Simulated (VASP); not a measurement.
GdS under changes of volume

One of the cells (22.286 Å³/atom); the others are scaled copies at fixed shape and fractional positions:

```
CELL_PARAMETERS angstrom
0.00000 2.81411 2.81411
2.81411 0.00000 2.81411
2.81411 2.81411 0.00000
ATOMIC_POSITIONS crystal
Gd 0.00000 0.00000 0.00000
S 0.50000 0.50000 0.50000
```

The cell comes from a database or a generator and needn't be the stable form of this composition.

| Item | Value |
| --- | --- |
| Program | VASP 6.6.1 |
| Functional | PBE |
| Potentials or basis | VASP PAW PBE potentials, release 64 (Gd, S) |
| Cutoff | 520 eV |
| k mesh | 8 × 8 × 8 |
| Occupations | fermi-dirac, width 0.05 eV |
| Spin | collinear spin, ferromagnetic start |
| Starting moments | [7.0, 0.0] μB |

```tsv
volume (Å³/atom)	energy over the lowest point (meV/atom)	pressure (GPa)
20.538	30.22	6.9
20.975	14.43	4.7
21.412	4.51	2.6
22.286	0.00	-0.8
22.723	?	?
23.160	12.47	-3.6
```

What does the run at 22.723 Å³/atom give?

Energy over the lowest point 4.32 meV/atom; pressure -2.3 GPa.

Worked out: A Birch-Murnaghan fit of order 3 (a polynomial in V^(-2/3)) to the other rows has its minimum at 22.06 Å³/atom with B0 = V·E''(V) = 83 GPa and B' = 4.5. It gives 4.34 meV/atom at 22.723 Å³/atom, against the run's 4.32, and -dE/dV = -2.3 GPa, against -2.3.

Energies are extrapolated to zero smearing.

Caveats: a cell with one magnetic atom can't hold antiferromagnetic order, which such compounds often take; without U or exact exchange the f levels are misplaced, which can shift volumes.

Time and hardware: 6 timed runs behind this (PBE equation of state; inputs of 2 atoms) needed 70 to 89 s of wall time each (median 73 s), on one MPI rank of Intel Xeon Platinum 8559C (Emerald Rapids). Launch command: `mpirun -np 1 vasp_std > vasp.out`. The hosts were shared, so the times are rough.
